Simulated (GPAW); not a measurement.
Pd:

```
Pd
1.0
     2.78367    0.00000    0.00000
    -1.39183    2.41072    0.00000
     0.00000    0.00000    4.62889
Pd
2
Direct
  0.33333 0.66667 0.25000
  0.66667 0.33333 0.75000
```

This isn't the form of Pd at room conditions, which is fcc.

| Quantity | Value |
| --- | --- |
| Program | GPAW 26.7.0 |
| Task | relaxation of cell and atoms |
| Functional | PBEsol |
| Dispersion | D3(BJ)+ATM |
| Potentials or basis | PAW data sets generated in the run's folder for this functional |
| Cutoff | 600 eV |
| Basis | pw |
| k mesh | 8 × 8 × 4 |
| Occupations | fermi-dirac, width 0.05 eV |
| Spin | no spin polarisation |

At the start: pressure -14.5 GPa; volume 15.53 Å³/atom.

Task: Where does the relaxation end?

Result: Over 5 steps the energy falls by 62.0 meV/atom and the volume is 14.30 Å³/atom (-7.9 %); space group P6_3/mmc (No. 194, to 0.05 Å).

The path:
```
step  energy change (eV)  largest force (eV/Å)  pressure (GPa)  volume (Å³)
   1              0.0000                0.0000          -14.51        31.06
   2             -0.0719                0.0000          -10.00        30.14
   3             -0.1227                0.0000            1.96        28.36
   4             -0.1239                0.0000           -0.18        28.63
   5             -0.1240                0.0000            0.00        28.61
```

Final structure:
```
Pd
1.0
     2.70708    0.00000    0.00000
    -1.35354    2.34440    0.00000
     0.00000    0.00000    4.50785
Pd
2
Direct
  0.33333 0.66667 0.25000
  0.66667 0.33333 0.75000
```

Caveat: the real-space grid changes only in steps as the cell moves; pairwise dispersion overbinds metals, which lowers pressure and volume.

Cost: the GPAW run behind this (2 atoms in its input) needed 83 s (wall time) on one thread of Arm Neoverse V1. The host was shared with other jobs, which can slow a run.
